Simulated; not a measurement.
177Hf fingerprints of the forms of Li8HfO6

The numbers come from a DFT calculation (PBE, plane waves and PAW, scalar-relativistic, 420 eV cutoff). Q(177Hf) = 3365 mb, I = 7/2. The cells come from the Materials Project (computed, not necessarily observed phases), with the atoms as given. Calculated pressures reach 5 GPa in size and forces 0.3 eV/Å in them. Spin–orbit coupling is left out, which moves gradients at and beside heavy atoms (Hf) by some per cent and at some sites by far more.

Question: A calculated 177Hf parameter set reads: |C_Q| = 453 MHz, η = 0.00. Which structure does it belong to?
A.
Li8HfO6
Space group R-3:H (No. 148); a = 5.4315, c = 15.2872 Å, γ = 120.00°.

| site | Wyckoff | site symmetry | x | y | z |
| --- | --- | --- | --- | --- | --- |
| Li1 | 18f | 1 | 0.9588 | 0.6482 | 0.5451 |
| Li4 | 6c | 3. | 0.0000 | 0.0000 | 0.6555 |
| Hf | 3a | -3. | 0.0000 | 0.0000 | 0.0000 |
| O | 18f | 1 | 0.9713 | 0.6492 | 0.4144 |
B.
Li8HfO6
Space group P6_3cm (No. 185); a = 5.7235, c = 10.9114 Å, γ = 120.00°.

```
site  Wyckoff  site symmetry       x       y       z
 Li1       6c            ..m  0.6779  0.6779  0.2685
 Li2       6c            ..m  0.5907  0.5907  0.6273
 Li5       4b            3..  0.6667  0.3333  0.9073
  Hf       2a            3.m  0.0000  0.0000  0.4956
 O19       6c            ..m  0.6706  0.6706  0.4485
 O21       4b            3..  0.6667  0.3333  0.7129
 O22       2a            3.m  0.0000  0.0000  0.6766
```

Answer: A. Li8HfO6 in R-3 gives |C_Q| = 453 MHz, η = 0.00; there Hf has 6 O at 2.09 Å. Li8HfO6 in P6_3cm gives |C_Q| = 1446 MHz, η = 0.00; there Hf has 4 O at 1.95–1.98 Å.

Cost: of two timed runs behind this (inputs of 15 to 30 atoms), the shorter took 14 s of wall time and the longer 31 s, on one thread of Arm Neoverse V2 or Intel Xeon 6975P-C (Granite Rapids). Launch command: `dft run input.yaml --threads 1 --pin off --max-ram 2560MiB --backend cpu --events-out ev --progress --plain --runs-dir out`. The hosts were shared, and the program was a development build.
